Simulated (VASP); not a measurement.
**LuBi under changes of volume**

One of the cells (30.445 Å³/atom); the others are scaled copies at fixed shape and fractional positions:

```xyz
2
Lattice="0.0000 3.1225 3.1225 3.1225 0.0000 3.1225 3.1225 3.1225 0.0000" Properties=species:S:1:pos:R:3 pbc="T T T"
Bi    0.0000    0.0000    0.0000
Lu    3.1225    3.1225    3.1225
```

The cell comes from a database or a generator and needn't be the stable form of this composition.

| Item | Value |
| --- | --- |
| Program | VASP 6.6.1 |
| Functional | PBE |
| Potentials or basis | VASP PAW PBE potentials, release 64 (Bi_d, Lu) |
| Cutoff | 520 eV |
| k mesh | 8 × 8 × 8 |
| Occupations | fermi-dirac, width 0.05 eV |
| Spin | no spin polarisation |

```tsv
volume (Å³/atom)	energy over the lowest point (meV/atom)	pressure (GPa)
28.057	35.86	5.2
28.654	?	?
29.251	8.04	2.2
30.445	0.00	-0.2
31.042	2.25	-1.2
31.639	8.14	-2.1
```

Problem. What does the run at 28.654 Å³/atom give?

Solution. Energy over the lowest point 19.22 meV/atom; pressure 3.6 GPa.

Worked out: A Birch-Murnaghan fit of order 3 (a polynomial in V^(-2/3)) to the other rows has its minimum at 30.40 Å³/atom with B0 = V·E''(V) = 55 GPa and B' = 4.1. It gives 19.22 meV/atom at 28.654 Å³/atom, against the run's 19.22, and -dE/dV = 3.7 GPa, against 3.6.

Energies are extrapolated to zero smearing.

Timing: 6 timed runs behind this (PBE equation of state; inputs of 2 atoms) took 33 to 60 s of wall time each (median 49 s), on one MPI rank of Intel Xeon Platinum 8488C (Sapphire Rapids). Launch command: `mpirun -np 1 vasp_std > vasp.out`. The hosts were shared with other jobs.
